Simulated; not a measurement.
Level of theory: DFT PBE, scalar-relativistic, plane waves, PAW. Cutoff 420 eV, Γ-centred meshes of about 0.25 Å⁻¹ or finer for metals and 0.3 Å⁻¹ for insulators (2π included), Gaussian smearing. Collinear spin where magnetic atoms keep a moment.

Relaxed structures of NiGe, with energies over the first row. Coordination counts Ge atoms around Ni (those within 1.25 times the shortest such distance or 1.15 times the sum of covalent radii).

| # | form | sites | V (Å³/atom) | coordination | ΔE (meV/atom) | moments |
| --- | --- | --- | --- | --- | --- | --- |
| 1 | nickel arsenide type, P6_3/mmc | Ni 2a; Ge 2c | 14.2 | Ni 6 | 0 | no moments |
| 2 | caesium chloride type, Pm-3m | Ni 1a; Ge 1b | 13.2 | Ni 8 | 219 | no moments |

A further structure, relaxed alike (no moments):

```cif
data_structure
_symmetry_space_group_name_H-M 'P 1'
_symmetry_Int_Tables_number 1
_cell_length_a 3.5651
_cell_length_b 3.5651
_cell_length_c 2.6454
_cell_angle_alpha 90.000
_cell_angle_beta 90.000
_cell_angle_gamma 120.000
_cell_volume 29.12
loop_
_atom_site_label
_atom_site_type_symbol
_atom_site_fract_x
_atom_site_fract_y
_atom_site_fract_z
_atom_site_occupancy
Ni1 Ni 0.00000 0.00000 0.50000 1
Ge1 Ge 0.66667 0.33333 0.00000 1
```

Question: Where does it fall in the ranking, and at what energy?

Answer: It falls between rows 1 and 2, 129 meV/atom above row 1, with space group P-6m2 (No. 187) and 14.6 Å³/atom; it is of the tungsten carbide type. Counting Ge atoms around Ni, this cell and row 1 both have Ni 6. Ni is surrounded by 6 Ge at 2.45 Å and 2 Ni at 2.65 Å; Ge is surrounded by 6 Ni at 2.45 Å and 2 Ge at 2.65 Å.

Trial moments fell under 0.15 μB along the way in P6_3/mmc, P-6m2 and Pm-3m; another start might hold them. With atoms moved at random, row 1 came back. Row 2 and the further cell had no clear such test and can be saddle points. A cell as deposited in COD relaxes into a close relative of row 1, in Pnma, 29 meV/atom below it.

Wall times, where recorded: PBE cell relaxation (8 runs, 2 to 8 atoms), 29 s to 5.4 min each on one thread; PBE phonon run, 8.3 min on 3 threads. They ran on Arm Neoverse V1. Launch command of the longest: `dft run input.yaml --threads 3 --pin off --max-ram 7680MiB --backend cpu --events-out ev --progress --plain --runs-dir out`. Each time covers all that its run computed. The hosts were shared, and the program was a development build.
